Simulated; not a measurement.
ZnF2:

```
Zn F
1.0
     4.70480    0.00000    0.00000
     0.00000    4.70480    0.00000
     0.00000    0.00000    3.13380
Zn F
2 4
Direct
  0.50000 0.50000 0.50000
  0.00000 0.00000 0.00000
  0.80240 0.19760 0.50000
  0.69760 0.69760 0.00000
  0.19760 0.80240 0.50000
  0.30240 0.30240 0.00000
```

| Item | Value |
| --- | --- |
| Program | unnamed code |
| Task | relaxation of cell and atoms |
| Functional | PBE |
| Potentials or basis | PseudoDojo standard (PBE files) |
| Cutoff | 1143 eV |
| Density cutoff | 4572 eV |
| k mesh | 6 × 6 × 9 |
| Occupations | fermi-dirac, width 0.05 eV |
| Spin | no spin polarisation |

At the start: volume 11.56 Å³/atom.

Task: How do energy, volume and symmetry change on relaxing?

Result: It ends after 9 steps and the volume is 12.13 Å³/atom (+4.9 %); space group P4_2/mnm (No. 136, to 0.05 Å).

The path:
| step | energy change (eV) | largest force (eV/Å) | volume (Å³) |
| --- | --- | --- | --- |
| 1 | 0.0000 | 0.0292 | 69.37 |
| 2 | -0.0366 | 0.0402 | 70.86 |
| 3 | -0.0512 | 0.0371 | 72.50 |
| 4 | -0.0517 | 0.0135 | 72.57 |
| 5 | -0.0521 | 0.0017 | 72.71 |
| 6 | -0.0521 | 0.0002 | 72.72 |
| 7 | -0.0531 | 0.0001 | 72.72 |
| 8 | -0.0531 | 0.0000 | 72.78 |
| 9 | -0.0531 | 0.0000 | 72.78 |

Final structure:
```yaml
crystal:
  lattice:
    - [4.79142, 0.00000, 0.00000]
    - [0.00000, 4.79142, 0.00000]
    - [0.00000, 0.00000, 3.17026]
  atoms:
    - { symbol: Zn, position: [0.50000, 0.50000, 0.50000] }
    - { symbol: Zn, position: [0.00000, 0.00000, 0.00000] }
    - { symbol: F, position: [0.80443, 0.19557, 0.50000] }
    - { symbol: F, position: [0.69557, 0.69557, 0.00000] }
    - { symbol: F, position: [0.19557, 0.80443, 0.50000] }
    - { symbol: F, position: [0.30443, 0.30443, 0.00000] }
```

Caveat: the plane-wave basis is chosen anew once the cell has moved, so the energies of steps on either side of that aren't comparable.

Run time: the PBE cell relaxation behind this (6 atoms in its input) took 1.9 min on 2 threads of Arm Neoverse V2, with a peak memory of 0.7 GiB. Launch command: `dft run input.yaml --threads 2 --pin off --max-ram 5632MiB --backend cpu --events-out ev --progress --plain --runs-dir out`. The host was shared, and the program was a development build.
